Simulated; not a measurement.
# Energy landscape near a TaTi structure

These are results of DFT PBEsol, scalar-relativistic, plane waves, PAW, not measurements.

Cutoff 420 eV; k points 14×14×8 on the computed 2-atom cell (Γ-centred); Gaussian smearing, width 0.10 eV; no spin polarisation.

Reference cell:

```xyz
2
Lattice="1.6329 -2.2975 0.0000 1.6329 2.2975 0.0000 0.0000 0.0000 4.6841" Properties=species:S:1:pos:R:3 pbc="T T T"
Ti    1.6329    0.0000    2.3421
Ta    0.0000    0.0000    0.0000
```

Each variant moves atoms of this cell by the vectors given, if any (Å), and then applies a symmetric strain (tensor components, Cartesian axes). The reference cell isn't relaxed at this level. Energies are per atom at zero smearing, counted from the lowest variant. Pressure is positive in compression.

1. strain (xx yy zz yz xz xy, %) 1.79 4.82 6.29 3.29 6.00 4.17
2. no strain; moves: Ti1 (0.225, 0.000, 0.000)
3. strain (xx yy zz yz xz xy, %) 4.63 1.12 4.51 3.00 -0.29 -2.48; moves: Ti1 (0.138, 0.065, -0.198); Ta2 (-0.138, -0.065, 0.198)
4. no strain; moves: Ta2 (0.090, 0.000, 0.000)

| variant | ΔE (meV/atom) | P (GPa) | largest force (eV/Å) | gap on mesh (eV) | space group |
| --- | --- | --- | --- | --- | --- |
| 1 | ? | ? | ? | ? | ? |
| 2 | 39.6 | -4.33 | 0.81 | 0 | Amm2 |
| 3 | 303.2 | -8.21 | 1.84 | 0 | P1 |
| 4 | 0.0 | -4.52 | 0.35 | 0 | Amm2 |

**Question.** Give the withheld rows.

**Answer.**
```tsv
variant	ΔE (meV/atom)	P (GPa)	largest force (eV/Å)	gap on mesh (eV)	space group
1	212.9	-17.22	0.00	0	P-1
```

Spin-orbit coupling is left out, which matters for the bands of heavy elements. Spin polarisation was left out, and a magnetic state may lie lower.

Run times: 4 timed runs behind this (PBEsol single point; inputs of 2 atoms) took 8.8 to 27 s of wall time each, on one thread (processor not recorded). The program was a development build.
